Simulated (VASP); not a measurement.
# MoSe2 (R3m) in VASP: a series of runs

Runs on MoSe2. Level: PBE. Tasks: band structure.

Everything below comes from runs of VASP 6.6.1. Logs are shortened: lines on timing, memory, paths and dates and some standing lists are left out, and cuts for length are marked.

## 1. Starting point

The structure is trigonal, space group R3m (No. 160). The conventional cell has a = 3.320 Å, b = 3.320 Å, c = 20.579 Å, α = 90.00°, β = 90.00°, γ = 120.00°. Mo (site symmetry 3m) is surrounded by 6 Se at 2.53 Å. Se (site symmetry 3m) has 3 Mo at 2.53 Å as nearest neighbours. Around Se (site symmetry 3m) lie 3 Mo at 2.53 Å.

Measurements of this composition are mostly on another form, of space group No. 194.

## 2. Band structure, PBE

Contents of INCAR:

```
PREC     = Accurate       # precision mode
ENCUT    = 520            # plane-wave cutoff, eV
EDIFF    = 1E-6           # SCF threshold, eV
ISMEAR   = -1             # smearing method
SIGMA    = 0.05           # smearing width, eV
LREAL    = False          # projectors in reciprocal space
LASPH    = True           # aspherical terms in the spheres
NELM     = 100            # most SCF steps
ALGO     = Fast           # electronic algorithm
ISIF     = 2              # what is computed and relaxed
LWAVE    = False          # write WAVECAR
LCHARG   = False          # write CHGCAR
LMAXMIX  = 4              # l up to which the mixer works
GGA      = PE             # functional
NBANDS   = 20             # bands
```

Contents of KPOINTS:

```
regular mesh
0
Gamma
  7 7 7
```

Contents of POSCAR:

```
MoSe2
1.0
    1.6600684646      0.9584409749      6.8597863850
   -1.6600684646      0.9584409749      6.8597863850
    0.0000000000     -1.9168819498      6.8597863850
Mo Se
1 2
Direct
    0.6667599600      0.6667599600      0.6667599600
    0.2530624500      0.2530624500      0.2530624500
    0.4138445900      0.4138445900      0.4138445900
```

Contents of KPOINTS_OPT:

```
path GLB1,BZGX,QFP1Z,LP
15
line-mode
reciprocal
 0.0000000000  0.0000000000  0.0000000000  G
 0.5000000000  0.0000000000  0.0000000000  L

 0.5000000000  0.0000000000  0.0000000000  L
 0.5000000000  0.1796808914 -0.1796808914  B1

 0.8203191086  0.5000000000  0.1796808914  B
 0.5000000000  0.5000000000  0.5000000000  Z

 0.5000000000  0.5000000000  0.5000000000  Z
 0.0000000000  0.0000000000  0.0000000000  G

 0.0000000000  0.0000000000  0.0000000000  G
 0.3398404457  0.0000000000 -0.3398404457  X

 0.6601595543  0.3398404457  0.0000000000  Q
 0.5000000000  0.5000000000  0.0000000000  F

 0.5000000000  0.5000000000  0.0000000000  F
 0.6601595543  0.6601595543  0.1796808914  P1

 0.6601595543  0.6601595543  0.1796808914  P1
 0.5000000000  0.5000000000  0.5000000000  Z

 0.5000000000  0.0000000000  0.0000000000  L
 0.8203191086  0.3398404457  0.3398404457  P
```

Potentials or basis: VASP PAW PBE potentials, release 64 (Mo_sv, Se).

On the command line:

```console
$ cat potpaw_PBE.64/Mo_sv/POTCAR potpaw_PBE.64/Se/POTCAR > POTCAR
$ mpirun -np 1 vasp_std > vasp.out
```

OUTCAR:

```text
PREC = Accurate
   ENCUT = 520
   EDIFF = 1E-6
   ISMEAR = -1
   LREAL = False
   LASPH = True
   NELM = 100
   ISIF = 2
   GGA = PE

 ion  position               nearest neighbor table
   1  0.667  0.667  0.667-   2 2.53   2 2.53   2 2.53   3 2.53   3 2.53   3 2.53
   2  0.253  0.253  0.253-   1 2.53   1 2.53   1 2.53
   3  0.414  0.414  0.414-   1 2.53   1 2.53   1 2.53

  LATTYP: Found a trigonal (rhomboedric) cell.
 ALAT       =     7.1225771781
 COS(alpha) =     0.8913555196

  Lattice vectors:

 A1 = (   1.6600684646,   0.9584409749,   6.8597863850)
 A2 = (  -1.6600684646,   0.9584409749,   6.8597863850)
 A3 = (   0.0000000000,  -1.9168819498,   6.8597863850)

Analysis of symmetry for initial positions (statically):
=====================================================================
 Subroutine PRICEL returns:
 Original cell was already a primitive cell.

 Routine SETGRP: Setting up the symmetry group for a
 trigonal (rhombohedral) supercell.

 Subroutine GETGRP returns: Found  6 space group operations
 (whereof  6 operations were pure point group operations)
 out of a pool of 12 trial point group operations.

The static configuration has the point symmetry C_3v.

Analysis of symmetry for dynamics (positions and initial velocities):
=====================================================================
 Subroutine PRICEL returns:
 Original cell was already a primitive cell.

 Routine SETGRP: Setting up the symmetry group for a
 trigonal (rhombohedral) supercell.

 Subroutine GETGRP returns: Found  6 space group operations
 (whereof  6 operations were pure point group operations)
 out of a pool of 12 trial point group operations.

The dynamic configuration has the point symmetry C_3v.

 Subroutine INISYM returns: Found  6 space group operations
 (whereof  6 operations are pure point group operations),
 and found     1 'primitive' translations

----------------------------------------------------------------------------------------

                                     Primitive cell

  volume of cell :      65.4867

  direct lattice vectors                    reciprocal lattice vectors
     1.660068465  0.958440975  6.859786385     0.301192397  0.173893511  0.048592378
    -1.660068465  0.958440975  6.859786385    -0.301192397  0.173893511  0.048592378
     0.000000000 -1.916881950  6.859786385     0.000000000 -0.347787023  0.048592378

  length of vectors
     7.122577178  7.122577178  7.122577178     0.351165250  0.351165250  0.351165250

  position of ions in fractional coordinates (direct lattice)
     0.666759960  0.666759960  0.666759960
     0.253062450  0.253062450  0.253062450
     0.413844590  0.413844590  0.413844590

  ion indices of the primitive-cell ions
   primitive index   ion index
                 1           1
                 2           2
                 3           3

----------------------------------------------------------------------------------------

 KPOINTS: regular mesh

Automatic generation of k-mesh.
 Grid dimensions read from file:
 generate k-points for:    7    7    7

 Generating k-lattice:

  Cartesian coordinates                     Fractional coordinates (reciprocal lattice)
     0.043027485  0.024841930  0.006941768     0.142857143  0.000000000  0.000000000
    -0.043027485  0.024841930  0.006941768     0.000000000  0.142857143  0.000000000
     0.000000000 -0.049683860  0.006941768     0.000000000  0.000000000  0.142857143

  Length of vectors
     0.050166464  0.050166464  0.050166464

  Shift w.r.t. Gamma in fractional coordinates (k-lattice)
     0.000000000  0.000000000  0.000000000

 Subroutine IBZKPT returns following result:
 ===========================================

 Found     44 irreducible k-points:

 Following reciprocal coordinates:
            Coordinates               Weight
  0.000000  0.000000  0.000000      1.000000
  0.142857  0.000000  0.000000      6.000000
  0.285714  0.000000 -0.000000      6.000000
  0.428571  0.000000  0.000000      6.000000
  0.142857  0.142857  0.000000      6.000000
  0.285714  0.142857  0.000000     12.000000
[... 16 lines left out ...]
  0.285714  0.285714  0.142857      6.000000
  0.428571  0.285714  0.142857     12.000000
 [... further k-points ...]
   k-points           NKPTS =     44   k-points in BZ     NKDIM =     44   number of bands    NBANDS=     20
   number of dos      NEDOS =    301   number of ions     NIONS =      3
   total plane-waves  NPLWV = 157464
   dimension x,y,z NGX =    54 NGY =   54 NGZ =   54
   dimension x,y,z NGXF=   108 NGYF=  108 NGZF=  108
   ions per type =               1   2
   NGX,Y,Z   is equivalent  to a cutoff of  12.60, 12.60, 12.60 a.u.
   NGXF,Y,Z  is equivalent  to a cutoff of  25.21, 25.21, 25.21 a.u.
 SYSTEM =  unknown system
   PREC   = accura    normal or accurate (medium, high low for compatibility)
   ISTART =      0    job   : 0-new  1-cont  2-samecut
   ICHARG =      2    charge: 1-file 2-atom 10-const
   ISPIN  =      1    spin polarized calculation?
   LNONCOLLINEAR =      F non collinear calculations
   LSORBIT =      F    spin-orbit coupling
   LASPH  =      T    aspherical Exc in radial PAW
   ENCUT  =  520.0 eV  38.22 Ry    6.18 a.u.  13.24 13.24 13.24*2*pi/ulx,y,z
   NELM   =    100;   NELMIN=  2; NELMDL= -5     # of ELM steps
   EDIFF  = 0.1E-05   stopping-criterion for ELM
   LREAL  =      F    real-space projection
   EDIFFG = 0.1E-04   stopping-criterion for IOM
   NSW    =      0    number of steps for IOM
   IBRION =     -1    ionic relax: 0-MD 1-quasi-New 2-CG
   NFREE  =      0    steps in history (QN), initial steepest desc. (CG)
   ISIF   =      2    stress and relaxation
   ISYM   =      2    0-nonsym 1-usesym 2-fastsym
   POTIM  = 0.5000    time-step for ionic-motion
   TEBEG  =    0.0;   TEEND  =   0.0 temperature during run
   PSTRESS=    0.0 pullay stress
   NELECT =      26.0000    total number of electrons
   NUPDOWN=      -1.0000    fix difference up-down
   EMIN   =  10.00;   EMAX   =-10.00  energy-range for DOS
   EFERMI =   0.00;   METHOD = LEGACY
   ISMEAR =    -1;   SIGMA  =   0.05  broadening in eV -4-tet -1-fermi 0-gaus
   EFERMI_NEDOS =   21; number of points for ismear=-14 and -15
   IALGO  =     68    algorithm
   IMIX   =      4    mixing-type and parameters
     AMIX     =   0.40;   BMIX     =  1.00
     AMIX_MAG =   1.60;   BMIX_MAG =  1.00
  volume/ion in A,a.u.               =      21.83       147.31
  Fermi-wavevector in a.u.,A,eV,Ry     =   1.203229  2.273773 19.697964  1.447759
  Thomas-Fermi vector in A             =   2.338988
   LORBIT       =      0    0 simple, 1 ext, 2 COOP (PROOUT), +10 PAW based schemes
   GGA     = PE    functional components
   LHFCALC =     F    Hartree Fock is set to
   AEXX    =    0.0000 exact exchange contribution
   IVDW    =     0    specifies the selected vdW correction
   LEPSILON=     F    determine dielectric tensor
   LRPA    =     F    only Hartree local field effects (RPA)
 non-spin polarized calculation
 RMM-DIIS sequential band-by-band and
  energy-cutoff  :      520.00
  volume of cell :       65.49
 maximum number of plane-waves:      1783
 NGX is ok and might be reduce to    54
   NGX = 27   NGY = 27   NGZ = 27

 number of electron      26.0000000 magnetization

 Free energy of the ion-electron system (eV)
  ---------------------------------------------------
  ext. energy  EPLUGINS =         0.00000000
  ---------------------------------------------------
  free energy    TOTEN  =       -19.97626986 eV

  energy without entropy =      -19.97626966  energy(sigma->0) =      -19.97626976

 E-fermi :   6.0049     XC(G=0): -10.1652

 val. band max:        5.4320308297   @ k =   0.4286   0.4286   0.4286
 cond. band min:       6.6920421198   @ k =  -0.1429   0.1429   0.0000
 fundamental gap:      1.2600112901
 Fermi energy:         6.0048560583

 k-point     1 :       0.0000    0.0000    0.0000
  band No.  band energies     occupation
      1     -55.6383      2.00000
      2     -29.7848      2.00000
      3     -29.6289      2.00000
      4     -29.6289      2.00000
      5      -9.0735      2.00000
      6      -7.8745      2.00000
[... 12 lines left out ...]
     19      13.0876      0.00000
     20      13.5211      0.00000

 k-point     2 :       0.1429    0.0000    0.0000
  band No.  band energies     occupation
      1     -55.6342      2.00000
      2     -29.7752      2.00000
      3     -29.6751      2.00000
      4     -29.6395      2.00000
      5      -8.8039      2.00000
      6      -7.7438      2.00000
[... 12 lines left out ...]
     19      13.5473      0.00000
     20      14.6551      0.00000

 k-point     3 :       0.2857    0.0000   -0.0000
  band No.  band energies     occupation
      1     -55.6251      2.00000
      2     -29.7776      2.00000
      3     -29.7535      2.00000
      4     -29.6632      2.00000
      5      -8.1137      2.00000
      6      -7.4133      2.00000
[... 12 lines left out ...]
     19      13.0706      0.00000
     20      13.6191      0.00000

 k-point     4 :       0.4286    0.0000    0.0000
  band No.  band energies     occupation
      1     -55.6178      2.00000
      2     -29.8584      2.00000
      3     -29.7361      2.00000
      4     -29.6821      2.00000
      5      -7.4248      2.00000
      6      -7.0997      2.00000
[... 12 lines left out ...]
     19      12.1965      0.00000
     20      12.6588      0.00000

 k-point     5 :       0.1429    0.1429    0.0000
  band No.  band energies     occupation
      1     -55.6342      2.00000
      2     -29.7752      2.00000
      3     -29.6751      2.00000
      4     -29.6395      2.00000
      5      -8.7971      2.00000
      6      -7.7545      2.00000
[... 12 lines left out ...]
     19      13.5566      0.00000
     20      14.6769      0.00000

 k-point     6 :       0.2857    0.1429    0.0000
  band No.  band energies     occupation
      1     -55.6277      2.00000
      2     -29.7595      2.00000
      3     -29.7429      2.00000
      4     -29.6632      2.00000
      5      -8.3089      2.00000
      6      -7.5276      2.00000
[... 12 lines left out ...]
     19      14.1185      0.00000
     20      14.5555      0.00000

 k-point     7 :       0.4286    0.1429    0.0000
  band No.  band energies     occupation
      1     -55.6194      2.00000
      2     -29.8214      2.00000
      3     -29.7400      2.00000
      4     -29.6975      2.00000
      5      -7.5935      2.00000
      6      -7.1850      2.00000
[... 12 lines left out ...]
     19      13.0561      0.00000
     20      14.1021      0.00000
[... 277 lines left out ...]
 k-point    20 :      -0.4286    0.1429    0.1429
  band No.  band energies     occupation
      1     -55.6178      2.00000
      2     -29.8584      2.00000
      3     -29.7361      2.00000
      4     -29.6821      2.00000
      5      -7.4054      2.00000
      6      -7.1218      2.00000
[... 12 lines left out ...]
     19      12.4220      0.00000
     20      12.9097      0.00000

 k-point    21 :      -0.2857    0.1429    0.1429
  band No.  band energies     occupation
      1     -55.6178      2.00000
      2     -29.8584      2.00000
      3     -29.7361      2.00000
      4     -29.6821      2.00000
      5      -7.4269      2.00000
      6      -7.0980      2.00000
[... 12 lines left out ...]
     19      12.4823      0.00000
     20      12.6539      0.00000

 k-point    22 :      -0.1429    0.1429    0.1429
  band No.  band energies     occupation
      1     -55.6251      2.00000
      2     -29.7776      2.00000
      3     -29.7535      2.00000
      4     -29.6632      2.00000
      5      -8.1179      2.00000
      6      -7.4079      2.00000
[... 12 lines left out ...]
     19      13.1183      0.00000
     20      13.7715      0.00000

 k-point    23 :       0.2857    0.2857    0.1429
  band No.  band energies     occupation
      1     -55.6342      2.00000
      2     -29.7752      2.00000
      3     -29.6751      2.00000
      4     -29.6395      2.00000
      5      -8.7553      2.00000
      6      -7.8185      2.00000
[... 12 lines left out ...]
     19      13.6777      0.00000
     20      14.8102      0.00000

 k-point    24 :       0.4286    0.2857    0.1429
  band No.  band energies     occupation
      1     -55.6277      2.00000
      2     -29.7595      2.00000
      3     -29.7429      2.00000
      4     -29.6632      2.00000
      5      -8.2643      2.00000
      6      -7.5885      2.00000
[... 12 lines left out ...]
     19      14.0870      0.00000
     20      14.5188      0.00000

 [... further k-points ...]
[... 5 lines left out ...]
  --------------------------------------------------------------------------------------
  -------------------------------------------------------------------------------------
  Total        0.4443208      0.4443208      1.0723682      0.0000000      0.0000000      0.0000000
  in kB       10.8706128     10.8706128     26.2362219      0.0000000      0.0000000      0.0000000
  external PRESSURE =      15.9924825 kB  Pullay stress =       0.0000000 kB

 VOLUME and BASIS-vectors are now :
 -----------------------------------------------------------------------------
  energy-cutoff  :      520.00
  volume of cell :       65.49
      direct lattice vectors                 reciprocal lattice vectors
     1.660068465  0.958440975  6.859786385     0.301192397  0.173893511  0.048592378
    -1.660068465  0.958440975  6.859786385    -0.301192397  0.173893511  0.048592378
     0.000000000 -1.916881950  6.859786385     0.000000000 -0.347787023  0.048592378

 POSITION                                       TOTAL-FORCE (eV/Angst)
 -----------------------------------------------------------------------------------
      0.00000      0.00000     13.72149         0.000000     -0.000000      0.020963
      0.00000      0.00000      5.20786         0.000000      0.000000     -0.254451
      0.00000      0.00000      8.51666         0.000000     -0.000000      0.233487
 -----------------------------------------------------------------------------------
    total drift:                               -0.000000      0.000000      0.000189

  FREE ENERGIE OF THE ION-ELECTRON SYSTEM (eV)
  ---------------------------------------------------
  free  energy   TOTEN  =       -19.9762698561 eV

  energy  without entropy=      -19.9762696645  energy(sigma->0) =      -19.97626976
```

Run time: 4.4 min. Hardware: 1 thread of Intel Xeon 6975P-C (Granite Rapids), shared host; peak memory 0.4 GiB.

What came out:

* Free energy: -19.9763 eV
* Pressure: 1.6 GPa
* Largest force: 0.254 eV/Å
* Band gap on the k mesh: 1.26 eV, indirect (least direct gap 1.77 eV)
* Band gap along the path: 1.12 eV, indirect (least direct gap 1.43 eV)

Forces in eV/Å, atoms in the order of the input:
```
Mo   0.000  0.000  0.021
Se   0.000  0.000 -0.254
Se   0.000  0.000  0.233
```

Levels at the corners of the path, in eV from the valence-band top:
```tsv
point	band 10	band 11	band 12	band 13	band 14	band 15	band 16	band 17
Γ	-1.47	-1.47	-1.09	-0.80	2.55	2.55	2.88	2.88
L	-3.08	-1.93	-1.02	-0.92	1.61	1.97	3.48	3.67
L	-3.08	-1.93	-1.02	-0.92	1.61	1.97	3.48	3.67
B1	-3.69	-3.21	-2.31	-0.28	1.19	2.32	2.86	4.05
B	-3.69	-3.21	-2.31	-0.28	1.19	2.32	2.86	4.05
Z	-2.46	-1.46	-1.46	0.00	2.61	2.61	2.81	2.81
Z	-2.46	-1.46	-1.46	0.00	2.61	2.61	2.81	2.81
Γ	-1.47	-1.47	-1.09	-0.80	2.55	2.55	2.88	2.88
Γ	-1.47	-1.47	-1.09	-0.80	2.55	2.55	2.88	2.88
X	-3.69	-3.18	-2.33	-0.27	1.17	2.32	2.86	4.06
Q	-3.69	-3.18	-2.33	-0.27	1.17	2.32	2.86	4.06
F	-3.04	-2.29	-1.03	-0.90	1.59	2.07	3.08	3.92
F	-3.04	-2.29	-1.03	-0.90	1.59	2.07	3.08	3.92
P1	-3.04	-2.22	-1.01	-0.92	1.59	2.08	3.13	3.85
P1	-3.04	-2.22	-1.01	-0.92	1.59	2.08	3.13	3.85
Z	-2.46	-1.46	-1.46	0.00	2.61	2.61	2.81	2.81
L	-3.08	-1.93	-1.02	-0.92	1.61	1.97	3.48	3.67
P	-3.04	-2.22	-1.01	-0.92	1.59	2.08	3.13	3.85
```

Caveat: the mesh misses the band edges, which the band path finds closer together. As with any semilocal functional, this PBE gap is likely too small.

[end of part 1 of 2]
